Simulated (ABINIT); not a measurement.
Set up this calculation in ABINIT 10.8.3 (patched build), as the native input.

```yaml
Task: single point
Functional: PW91
Potentials_or_basis: JTH PAW PBE v2.0
Cutoff: 707 eV
k_mesh: 7 × 7 × 7
Occupations: fermi-dirac, width 0.05 eV
Spin: no spin polarisation
Fine-grid_cutoff: 1306.15 eV
```

Crystal: Sn2Pt.

```
CELL_PARAMETERS angstrom
0.00000 3.21250 3.21250
3.21250 0.00000 3.21250
3.21250 3.21250 0.00000
ATOMIC_POSITIONS crystal
Pt 0.00000 0.00000 0.00000
Sn 0.75000 0.75000 0.75000
Sn 0.25000 0.25000 0.25000
```

These files were run (other wordings do the same):

run.abi

```
pp_dirpath "./"
pseudos "Pt.GGA_PBE-JTH.xml, Sn.GGA_PBE-JTH.xml"

acell 8.5853301607 8.5853301607 8.5853301607
rprim
     0.0000000000     0.7071067812     0.7071067812
     0.7071067812     0.0000000000     0.7071067812
     0.7071067812     0.7071067812     0.0000000000
ntypat 2
znucl 78 50
natom 3
typat 1 2 2
xred
     0.0000000000     0.0000000000     0.0000000000
     0.7500000000     0.7500000000     0.7500000000
     0.2500000000     0.2500000000     0.2500000000

ecut 26.0
pawecutdg 48.0
pawxcdev 0

kptopt 1
ngkpt 7 7 7
nshiftk 1
shiftk 0.0 0.0 0.0

ixc -109134

nband 23
occopt 3
tsmear 0.00183747

nstep 100
tolvrs 1.0e-9

iomode 3
prtwf 0
prtden 0
prteig 0
prtebands 0
```

Potentials or basis: JTH PAW PBE v2.0.

Command:

```sh
$ abinit run.abi > log 2>&1
```

It gave:

| Item | Value |
| --- | --- |
| Pressure | 6.1 GPa |
| Band gap on the k mesh | none (metal or under the smearing width) |
| Valence electrons inside the program's atomic spheres | Pt 8.71; Sn 11.99 |

Caveat: the PAW data sets were made with another functional, which shifts forces and pressure a little.

Run time: 95 s on 1 thread of Arm Neoverse V1, with other jobs on the host, peak memory 0.17 GiB.
